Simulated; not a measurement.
# Bi2O3 with arsenic replacing O — gradients around a point defect

Defect: arsenic replacing O, cell charge -1, 40 atoms; a supercell of Bi2O3 (space group P2_1/c) built from a Materials Project structure (computed, not necessarily an observed phase), with the ions relaxed around the defect (PBE).

```cif
data_structure
_symmetry_space_group_name_H-M 'P 1'
_symmetry_Int_Tables_number 1
_cell_length_a 11.0146
_cell_length_b 7.5167
_cell_length_c 10.0169
_cell_angle_alpha 76.358
_cell_angle_beta 63.554
_cell_angle_gamma 62.100
_cell_volume 655.84
loop_
_atom_site_label
_atom_site_type_symbol
_atom_site_fract_x
_atom_site_fract_y
_atom_site_fract_z
_atom_site_occupancy
Bi1 Bi 0.37517 0.42906 0.09229 1
Bi2 Bi 0.83321 0.93436 0.61412 1
Bi3 Bi 0.60475 0.11858 0.35229 1
Bi4 Bi 0.11115 0.61026 0.83697 1
Bi5 Bi 0.15100 0.04470 0.39756 1
Bi6 Bi 0.66812 0.57378 0.88772 1
Bi7 Bi 0.89652 0.37965 0.15045 1
Bi8 Bi 0.37971 0.89574 0.66357 1
Bi9 Bi 0.33945 0.03077 0.99332 1
Bi10 Bi 0.80231 0.54562 0.49174 1
Bi11 Bi 0.97848 0.14968 0.82525 1
Bi12 Bi 0.48666 0.65174 0.32890 1
Bi13 Bi 0.17016 0.45983 0.51139 1
Bi14 Bi 0.68775 0.95412 0.01910 1
Bi15 Bi 0.51333 0.35848 0.67724 1
Bi16 Bi 0.01104 0.84945 0.16607 1
As17 As 0.09501 0.43271 0.29852 1
O18 O 0.61653 0.90737 0.86335 1
O19 O 0.85351 0.13288 0.10206 1
O20 O 0.36072 0.63032 0.60727 1
O21 O 0.41289 0.08777 0.13888 1
O22 O 0.87904 0.58955 0.64295 1
O23 O 0.64123 0.37616 0.39886 1
O24 O 0.13632 0.87419 0.88726 1
O25 O 0.90916 0.20125 0.53695 1
O26 O 0.43434 0.71022 0.05062 1
O27 O 0.52826 0.85065 0.42842 1
O28 O 0.03478 0.33759 0.91434 1
O29 O 0.61529 0.27587 0.95141 1
O30 O 0.06824 0.79465 0.48083 1
O31 O 0.95227 0.66993 0.06659 1
O32 O 0.46523 0.16136 0.58868 1
O33 O 0.12546 0.05006 0.18067 1
O34 O 0.58013 0.61256 0.71861 1
O35 O 0.17689 0.11259 0.60965 1
O36 O 0.69189 0.60507 0.11822 1
O37 O 0.39141 0.41721 0.32007 1
O38 O 0.89607 0.89617 0.80776 1
O39 O 0.31609 0.39808 0.89209 1
O40 O 0.81043 0.88998 0.38798 1
```

Atom numbers follow the list; atoms alike are taken as one site, whose name carries the number of the first.

The defect sits at fractional position (0.0950, 0.4327, 0.2985).

Level of theory: DFT, PBE, plane waves and PAW, scalar-relativistic, 420 eV cutoff, Γ-centred 2×3×2 k-points, Fermi–Dirac smearing 0.01 eV, cell charge -1.

C_Q = eQV_zz/h, which is 24.18 MHz for Q = 1 b and V_zz = 10²¹ V/m²; η = (V_xx − V_yy)/V_zz.

Moments used: Q(75As) = 311.0 mb; Q(209Bi) = -516.0 mb; Q(17O) = -25.58 mb.

Problem. What gradients do the nuclei at and around the defect feel?

Solution. The run is not spin-polarised.

```tsv
site	atoms alike	distance (Å)	to the next image (Å)	V_zz (10²¹ V/m²)	η	C_Q (MHz)
As	1	0.00	7.52	11.21	0.54	84.3
Bi13	1	2.68	6.87	-91.6	0.10	1142
Bi5	1	2.71	5.28	-53.0	0.45	662
Bi10	1	2.74	7.81	45.3	0.84	-565
Bi1	1	2.84	7.11	-34.3	0.39	428
Bi16	1	2.97	5.43	-31.5	0.49	392
O31	1	3.12	7.61	-5.53	0.60	3.42
O25	1	3.15	5.86	-6.33	0.79	3.92
O21	1	3.16	6.82	6.11	0.75	-3.78
O33	1	3.18	4.64	-5.48	0.53	3.39
O22	1	3.31	7.36	5.03	0.63	-3.11
O37	1	3.31	6.75	3.74	0.89	-2.32
Bi15	1	5.83	6.04	-37.9	0.13	472
O20	1	5.89	6.10	5.17	0.86	-3.20
```

The nearest sites are listed, then the nearest (where missing) and the farthest of each element: 14 of 40 sites, with |V_zz| up to 40.1 on the others.

In the pure host the sites of Bi and O aren't cubic and carry a gradient already, which isn't given here, so their values aren't the defect's effect alone.

The impurity has 6 Bi at 2.68–3.33 Å. It stands 0.7 Å off the host's site.

The defect repeats with the cell of 40 atoms, so it feels its images. Bi15 and O20 lie about as near to a second image as to the first, so V_zz and η there (zeros too) aren't those beside a lone defect. A uniform background compensates the cell's charge. Spin–orbit coupling is left out, which by the program's warning shifts gradients at and beside heavy atoms such as Bi by some per cent, and by up to a factor of two. The cell keeps the host's lattice, and with the defect in it the PBE pressure is 5 GPa (in a charged cell this depends on the convention for the mean potential). Where η is near 1 the sign of V_zz means little.

The run behind this (40 atoms in its input) took 5.6 min of wall time on 4 threads of Arm Neoverse V1, with a peak memory of 3.8 GiB. Launch command: `dft run input.yaml --threads 4 --pin off --max-ram 8192MiB --backend cpu --events-out ev --progress --plain --runs-dir out`. The machine was shared with other jobs. The program was a development build.
